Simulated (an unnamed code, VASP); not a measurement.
CdH2O2: VASP beside the unnamed code

```
Cd H O
1.0
     3.83982    0.00000    0.00000
    -1.91991    3.32538    0.00000
     0.00000    0.00000    4.44139
Cd H O
1 2 2
Cartesian
  0.0000 2.2169 4.3850
  0.0000 0.0000 0.0359
  1.9199 1.1085 1.9182
  0.0000 0.0000 3.4918
  1.9199 1.1085 0.9411
```

The cell comes from a database or a generator and needn't be the stable form of this composition.

Alike in both runs: task single point; functional PBE; k mesh 9 × 9 × 8; occupations gaussian, width 0.05 eV; no spin polarisation.

|  | VASP | unnamed code |
| --- | --- | --- |
| version | VASP 6.6.1 | unnamed code |
| potentials or method | VASP PAW PBE potentials, release 64 (Cd, H, O) | scalar-relativistic, plane waves, PAW |
| plane-wave cutoff (eV) | 520 | 420 |
| valence electrons in the cell | 26 | 34 |

```tsv
	VASP	unnamed code	unnamed code less VASP
gap on the k mesh at the Fermi level (eV)	1.24	1.26	+0.015
least direct gap on the mesh (eV)	1.76	1.78	+0.014
pressure (GPa)	-0.7	-1.2	-0.50
largest component of the traceless stress (GPa)	0.48	0.34	-0.146
rms of the force components (eV/Å)	0.065	0.106	+0.0416
```

Atom by atom the forces differ by 0.064 eV/Å (rms over components). The two sets of potentials don't hold the same shells in valence.

Caveats: an odd mesh through Γ misses points on the zone boundary, where band edges often lie. A hybrid or GW would open this gap; PBE tends to underestimate it.
